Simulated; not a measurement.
What moves the field gradients of Ca2BN2Cl?

Cell of run 1: an entry of the Crystallography Open Database (COD), atoms as given.

Space group Pnma (No. 62); a = 11.6576, b = 3.8910, c = 8.9650 Å.

| site | Wyckoff | site symmetry | x | y | z |
| --- | --- | --- | --- | --- | --- |
| Ca1 | 4c | .m. | 0.6697 | 0.2500 | 0.4503 |
| Ca5 | 4c | .m. | 0.0896 | 0.2500 | 0.6090 |
| B | 4c | .m. | 0.3353 | 0.2500 | 0.8189 |
| N13 | 4c | .m. | 0.2865 | 0.2500 | 0.6846 |
| N17 | 4c | .m. | 0.8776 | 0.2500 | 0.5434 |
| Cl | 4c | .m. | 0.4388 | 0.2500 | 0.3474 |

One atom of each set is listed.

Relaxed positions (PBE, cell held):

Ca1 (0.6704, 0.2500, 0.4500)
Ca5 (0.0897, 0.2500, 0.6089)
B (0.3346, 0.2500, 0.8183)
N13 (0.2865, 0.2500, 0.6829)
N17 (0.8780, 0.2500, 0.5419)
Cl (0.4394, 0.2500, 0.3473)

All runs are DFT with the program (plane waves and PAW, scalar-relativistic unless spin–orbit coupling is named, Γ-centred meshes, Fermi–Dirac smearing where given) in this cell.

Run 1: PBE, atoms as given; 420 eV, 3×7×3 k-points, smearing 0.02 eV.
Run 2: PBE, atoms relaxed; 420 eV, 3×7×3 k-points, smearing 0.02 eV.
Run 3: r2SCAN, at the relaxed atoms; 500 eV, 3×7×3 k-points, smearing 0.02 eV.

| run | Ca1 V_zz (η) | N17 V_zz (η) | Cl V_zz (η) |
| --- | --- | --- | --- |
| 1 | -3.30 (0.41) | 0.81 (0.99) | -1.77 (0.56) |
| 2 | ? | ? | ? |
| 3 | -3.45 (0.43) | 0.49 (0.19) | -1.67 (0.62) |

V_zz in 10²¹ V/m²; 3 of the 6 sets of like atoms are followed.

**Question.** Estimate the row of run 2.

**Answer.** Ca1: -3.41 (0.42); N17: 0.59 (0.27); Cl: -1.69 (0.61). It lies nearest to run 3, from whose tensors on these sites it differs by 0.10 at most (largest principal value of the difference, on Cl). Taken one at a time, the positions of the atoms (as given or relaxed) move the tensors on these sites by up to 0.44 (largest principal value of the change, on N17), the functional (r2SCAN with its higher cutoff) by 0.10 (Cl).

In runs 1, 3 the atoms aren't at the calculated equilibrium (largest force 1.2, 0.38 eV/Å).

Timing: 3 timed runs behind this (inputs of 24 atoms) took 75 s to 3.2 min of wall time each, on one thread of Arm Neoverse V1. Launch command: `dft run input.yaml --threads 1 --pin off --max-ram 3072MiB --backend cpu --events-out ev --progress --plain --runs-dir out`. The hosts were shared with other jobs. The program was a development build.
